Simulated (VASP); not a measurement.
Crystal: TaRu.

```
Ta Ru
1.0
     3.18700    0.00000    0.00000
     0.00000    3.18700    0.00000
     0.00000    0.00000    3.18700
Ta Ru
1 1
Direct
  0.50000 0.50000 0.50000
  0.00000 0.00000 0.00000
```

```yaml
Program: VASP 6.6.1
Task: relaxation of cell and atoms
Functional: revPBE
Dispersion: D2
Potentials_or_basis: VASP PAW PBE potentials, release 64 (Ta, Ru)
Cutoff: 580 eV
k_mesh: 6 × 6 × 6
Occupations: gaussian, width 0.01 eV
Spin: spin-orbit coupling, no magnetisation
```

At the start: pressure -14.8 GPa; volume 16.19 Å³/atom.

How do energy, volume and symmetry change on relaxing?

Over 7 steps the energy falls by 60.7 meV/atom and the volume is 14.96 Å³/atom (-7.5 %); space group Pm-3m (No. 221, to 0.05 Å).

Step by step:
| step | energy change (eV) | largest force (eV/Å) | pressure (GPa) | volume (Å³) |
| --- | --- | --- | --- | --- |
| 1 | 0.0000 | 0.0000 | -14.80 | 32.37 |
| 2 | 0.3939 | 0.0000 | 46.64 | 25.86 |
| 3 | -0.1212 | 0.0000 | -0.83 | 30.04 |
| 4 | -0.1215 | 0.0000 | -0.16 | 29.95 |
| 5 | -0.1215 | 0.0000 | 0.20 | 29.90 |
| 6 | -0.1214 | 0.0000 | -0.36 | 29.97 |
| 7 | -0.1215 | 0.0000 | -0.01 | 29.93 |

Final structure:
```
Ta Ru
1.0
     3.10472    0.00000    0.00000
     0.00000    3.10472    0.00000
     0.00000    0.00000    3.10472
Ta Ru
1 1
Direct
  0.50000 0.50000 0.50000
  0.00000 0.00000 0.00000
```

Caveat: the PAW data sets were made with another functional, which shifts forces and pressure a little.

Cost: the revPBE+D2 cell relaxation with spin-orbit coupling behind this (2 atoms in its input) took 3 min (wall time) on one MPI rank of Intel Xeon Platinum 8488C (Sapphire Rapids). The command was `mpirun -np 1 vasp_ncl > vasp.out`. The host was shared, so the time is rough.
